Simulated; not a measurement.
## Stationary points along a deformation path in AlGaP₂

The calculation used DFT PBE, scalar-relativistic, plane waves, PAW. Cutoff 420 eV, Γ-centred 8×8×6 k-points, Gaussian smearing of 0.05 eV. No spin polarisation. Energies are free energies at this smearing, counted from the undisturbed cell; pressure is positive in compression.

The undisturbed cell (as given, not relaxed at this level; it stands at 2.1 GPa, and it needn't be the usual structure):

```
CELL_PARAMETERS angstrom
3.86549 0.00000 0.00000
0.00000 3.86549 0.00000
0.00000 0.00000 5.45561
ATOMIC_POSITIONS crystal
Al 0.50000 0.50000 0.50000
Ga 0.00000 0.00000 0.00000
P 0.00000 0.50000 0.25039
P 0.50000 0.00000 0.74961
```

At fixed volume and fractional coordinates, lengths along (0.000, 0.000, 1.000) are scaled against those across it; ρ is that ratio over its starting value. V = 20.379 Å³/atom. Δσ is the stress along the axis less the mean stress across it (compression positive).

| ρ | ΔE (meV/atom) | Δσ (GPa) | space group |
| --- | --- | --- | --- |
| 0.800 | 107.5 | 9.65 | P-4m2 |
| 0.850 | 62.0 | 7.96 | P-4m2 |
| 0.920 | 18.4 | 4.85 | P-4m2 |
| 0.960 | 4.8 | 2.62 | P-4m2 |
| 1.000 | 0.0 | 0.06 | P-4m2 |
| 1.050 | 7.1 | -3.59 | P-4m2 |
| 1.100 | 29.1 | -7.68 | P-4m2 |
| 1.200 | 118.7 | -16.94 | P-4m2 |
| 1.300 | 266.6 | -26.73 | P-4m2 |

Problem. How does the stress give the slope of the energy, and where is the energy stationary?

Solution. Along the path d ln(length) is 2/3 d ln ρ on the axis and −1/3 d ln ρ across it, so dE/d ln ρ = −(2/3) V Δσ: the energy falls with ρ where Δσ is positive. Δσ vanishes or changes sign between ρ = 1.000 and 1.050, a minimum (near 1.00 by linear interpolation). Pairs of stationary points between two samples would go unseen, and could change a minimum read from distant neighbours into a maximum.

Problem. Integrate that slope from ρ = 1 to 1.200 by the trapezoid rule.

Solution. With V/N in Å³ and 1 eV/Å³ = 160.2 GPa the slopes at ρ = 1.000, 1.050, 1.100, 1.200 are -5, 304, 651, 1437 meV/atom per unit of ln ρ. The steps add 7.3 + 22.2 + 90.8 = 120.4 meV/atom, against 118.7 from the energies; the trapezoid rule misses the curvature of the slope within each step.

Forces appear on the atoms along this scan, and letting them relax would lower the energy and soften the response. The gap closes along the scan, which can put kinks into the curve.

Cost: 9 runs of about 2.5 core-minutes in all, on Intel Xeon Processor @ 2.50GHz (Skylake/Cascade Lake) (shared hosts).